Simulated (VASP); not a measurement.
# Ti3InC (Pm-3m) in VASP: further runs, part 2 of 2

VASP 6.6.1. Earlier steps stand in the parts before.

### 4 Single point, PBE

INCAR

```
SYSTEM = Ti3InC
PREC = Normal
ENCUT = 450
EDIFF = 1E-4
ISMEAR = 0
SIGMA = 0.05
LREAL = Auto
LASPH = .True.
NELM = 100
ALGO = Normal
ISIF = 2
LWAVE = .False.
LCHARG = .False.
GGA = PE
ADDGRID = .False.
```

KPOINTS

```
regular mesh
0
Gamma
  4 4 4
  0 0 0
```

POSCAR

```
Ti3InC
1.0
    4.2355610800      0.0000000000      0.0000000000
    0.0000000000      4.2355610800      0.0000000000
    0.0000000000      0.0000000000      4.2355610800
In Ti C
1 3 1
Direct
    0.0000000000      0.0000000000      0.0000000000
    0.0000000000      0.5000000000      0.5000000000
    0.5000000000      0.0000000000      0.5000000000
    0.5000000000      0.5000000000      0.0000000000
    0.5000000000      0.5000000000      0.5000000000
```

Potentials or basis: VASP PAW PBE potentials, release 64 (In_d, Ti_sv, C_s).

The run is started by

```
$ cat potpaw_PBE.64/In_d/POTCAR potpaw_PBE.64/Ti_sv/POTCAR potpaw_PBE.64/C_s/POTCAR > POTCAR
$ mpirun -np 1 vasp_std > vasp.out
```

OUTCAR:

```text
SYSTEM = Ti3InC
   PREC = Normal
   ENCUT = 450
   EDIFF = 1E-4
   ISMEAR = 0
   LREAL = Auto
   LASPH = .True.
   NELM = 100
   ISIF = 2
   GGA = PE

 Found     10 irreducible k-points:

 Following reciprocal coordinates:
            Coordinates               Weight
  0.000000  0.000000  0.000000      1.000000
  0.250000  0.000000  0.000000      6.000000
  0.500000  0.000000  0.000000      3.000000
  0.250000  0.250000  0.000000     12.000000
  0.500000  0.250000  0.000000     12.000000
  0.500000  0.500000  0.000000      3.000000
   k-points           NKPTS =     10   k-points in BZ     NKDIM =     10   number of bands    NBANDS=     31
   number of dos      NEDOS =    301   number of ions     NIONS =      5
   total plane-waves  NPLWV =  13824
   dimension x,y,z NGX =    24 NGY =   24 NGZ =   24
   dimension x,y,z NGXF=    48 NGYF=   48 NGZF=   48
   ions per type =               1   3   1
   NGX,Y,Z   is equivalent  to a cutoff of   9.42,  9.42,  9.42 a.u.
   NGXF,Y,Z  is equivalent  to a cutoff of  18.84, 18.84, 18.84 a.u.
 SYSTEM =  Ti3InC
   PREC   = normal    normal or accurate (medium, high low for compatibility)
   ISTART =      0    job   : 0-new  1-cont  2-samecut
   ICHARG =      2    charge: 1-file 2-atom 10-const
   ISPIN  =      1    spin polarized calculation?
[... 51 lines left out ...]

  energy without entropy =      -38.05030261  energy(sigma->0) =      -38.05362189

 E-fermi :   9.4099     XC(G=0): -11.7639

 val. band max:        9.3652977895   @ k =   0.5000   0.2500   0.2500
 cond. band min:       9.4470324036   @ k =   0.5000   0.2500   0.2500
 fundamental gap:      0.0817346141
 Fermi energy:         9.4098548533

 k-point     1 :       0.0000    0.0000    0.0000
  band No.  band energies     occupation
      1     -47.6134      2.00000
      2     -47.5221      2.00000
      3     -47.5221      2.00000
      4     -24.0282      2.00000
      5     -24.0282      2.00000
      6     -24.0282      2.00000
[... 193 lines left out ...]
     30      10.5880      0.00000
     31      10.6443      0.00000

 [... further k-points ...]
[... 5 lines left out ...]
  --------------------------------------------------------------------------------------
  -------------------------------------------------------------------------------------
  Total        0.4004223      0.4004223      0.4004223      0.0000000     -0.0000000      0.0000000
  in kB        8.4429836      8.4429836      8.4429836      0.0000000     -0.0000000      0.0000000
  external PRESSURE =       8.4429836 kB  Pullay stress =       0.0000000 kB

 VOLUME and BASIS-vectors are now :
 -----------------------------------------------------------------------------
  energy-cutoff  :      450.00
  volume of cell :       75.99
      direct lattice vectors                 reciprocal lattice vectors
     4.235561080  0.000000000  0.000000000     0.236096229  0.000000000  0.000000000
     0.000000000  4.235561080  0.000000000     0.000000000  0.236096229  0.000000000
     0.000000000  0.000000000  4.235561080     0.000000000  0.000000000  0.236096229

 POSITION                                       TOTAL-FORCE (eV/Angst)
 -----------------------------------------------------------------------------------
      0.00000      0.00000      0.00000         0.000000      0.000000      0.000000
      0.00000      2.11778      2.11778         0.000000      0.000000      0.000000
      2.11778      0.00000      2.11778         0.000000      0.000000      0.000000
      2.11778      2.11778      0.00000         0.000000      0.000000      0.000000
      2.11778      2.11778      2.11778         0.000000      0.000000      0.000000
 -----------------------------------------------------------------------------------
    total drift:                                0.000000     -0.000000     -0.000000

  FREE ENERGIE OF THE ION-ELECTRON SYSTEM (eV)
  ---------------------------------------------------
  free  energy   TOTEN  =       -38.0569411776 eV

  energy  without entropy=      -38.0503026097  energy(sigma->0) =      -38.05362189
```

OSZICAR:

```text
N       E                     dE             d eps       ncg     rms          rms(c)
DAV:   1     0.629601376532E+03    0.62960E+03   -0.24223E+04   620   0.201E+03
DAV:   2     0.397373212964E+02   -0.58986E+03   -0.58357E+03   627   0.611E+02
DAV:   3    -0.376050223689E+02   -0.77342E+02   -0.76276E+02   929   0.211E+02
DAV:   4    -0.469679032532E+02   -0.93629E+01   -0.93156E+01  1040   0.631E+01
DAV:   5    -0.476192003214E+02   -0.65130E+00   -0.64994E+00   900   0.138E+01    0.232E+01
DAV:   6    -0.382143314536E+02    0.94049E+01   -0.74345E+01   990   0.637E+01    0.103E+01
DAV:   7    -0.380863233401E+02    0.12801E+00   -0.48558E+00   912   0.153E+01    0.600E+00
DAV:   8    -0.380611194257E+02    0.25204E-01   -0.50225E-01   902   0.502E+00    0.159E+00
DAV:   9    -0.380564555358E+02    0.46639E-02   -0.12239E-01   938   0.187E+00    0.661E-01
DAV:  10    -0.380564966372E+02   -0.41101E-04   -0.23912E-02   953   0.119E+00    0.218E-01
DAV:  11    -0.380569566429E+02   -0.46001E-03   -0.12114E-03   738   0.282E-01    0.769E-02
DAV:  12    -0.380569411776E+02    0.15465E-04   -0.13275E-04   508   0.132E-01
   1 F= -.38056941E+02 E0= -.38053622E+02  d E =-.663857E-02
```

Wall time 20 s (1 thread of Intel Xeon Platinum 8375C at 2.90GHz (Ice Lake), shared host); peak memory 0.14 GiB.

The run converged, but some of its settings lie outside the range that counts as converged, so its numbers aren't taken as properties of the crystal.

Results:

| Quantity | Value |
| --- | --- |
| Free energy | -38.0569 eV |
| Pressure | 0.8 GPa |
| Band gap on the k mesh | none (metal or under the smearing width) |

Caveat: the k mesh is coarse (spacing up to 0.37 Å⁻¹), so the values aren't converged.

### 5 Single point, PBE

INCAR is that of step 4.

KPOINTS is that of step 4.

POSCAR

```
Ti3InC
1.0
    4.2355610800      0.0000000000      0.0000000000
    0.0000000000      4.2355610800      0.0000000000
    0.0000000000      0.0000000000      4.2355610800
In Ti C
1 3 1
Direct
   -0.0001100000     -0.0146300000     -0.0188240000
   -0.0044780000      0.5020510000      0.5010030000
    0.5109740000      0.0250230000      0.4827840000
    0.5106360000      0.5228060000      0.0021840000
    0.5025230000      0.5128720000      0.4825230000
```

The run is started by

```
$ cat potpaw_PBE.64/In_d/POTCAR potpaw_PBE.64/Ti_sv/POTCAR potpaw_PBE.64/C_s/POTCAR > POTCAR
$ mpirun -np 1 vasp_std > vasp.out
```

Wall time 60 s (1 thread of Intel Xeon Platinum 8375C at 2.90GHz (Ice Lake), shared host); peak memory 0.17 GiB.

The run converged, but some of its settings lie outside the range that counts as converged, so its numbers aren't taken as properties of the crystal.

What came out:

```
Free energy            : -37.8595 eV
Pressure               : 1.9 GPa
Largest force          : 1.575 eV/Å
Band gap on the k mesh : none (metal or under the smearing width)
```

Caveat: the k mesh is coarse (spacing up to 0.37 Å⁻¹), so the values aren't converged.
